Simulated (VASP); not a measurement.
TeRh:

```xyz
4
Lattice="3.9900 0.0000 0.0000 -1.9950 3.4554 0.0000 0.0000 0.0000 5.6600" Properties=species:S:1:pos:R:3 pbc="T T T"
Te    0.0000    2.3036    1.4150
Te    1.9950    1.1518    4.2450
Rh    0.0000    0.0000    0.0000
Rh    0.0000    0.0000    2.8300
```

```yaml
Program: VASP 6.6.1
Task: relaxation of cell and atoms
Functional: PBE
Potentials_or_basis: VASP PAW PBE potentials, release 64 (Te, Rh_pv)
Cutoff: 600 eV
k_mesh: 6 × 6 × 4
Occupations: gaussian, width 0.1 eV
Spin: no spin polarisation
```

At the start: pressure 5.4 GPa; volume 19.51 Å³/atom.

Task: How do energy, volume and symmetry change on relaxing?

Result: Over 3 steps the energy falls by 12.7 meV/atom and the volume is 20.30 Å³/atom (+4.1 %); space group P6_3/mmc (No. 194, to 0.05 Å).

The path:
```tsv
step	energy change (eV)	largest force (eV/Å)	pressure (GPa)	volume (Å³)
1	0.0000	0.0000	5.42	78.04
2	0.0384	0.0000	-5.89	85.72
3	-0.0508	0.0000	-0.07	81.20
```

Final structure:
```
Te Rh
1.0
     4.04186    0.00000    0.00000
    -2.02093    3.50036    0.00000
     0.00000    0.00000    5.73925
Te Rh
2 2
Direct
  0.33333 0.66667 0.25000
  0.66667 0.33333 0.75000
  0.00000 0.00000 0.00000
  0.00000 0.00000 0.50000
```

Cost: the PBE cell relaxation behind this (4 atoms in its input) needed 52 s of wall time on one MPI rank of Intel Xeon 6975P-C (Granite Rapids). Command: `mpirun -np 1 vasp_std > vasp.out`. The host was shared with other jobs.
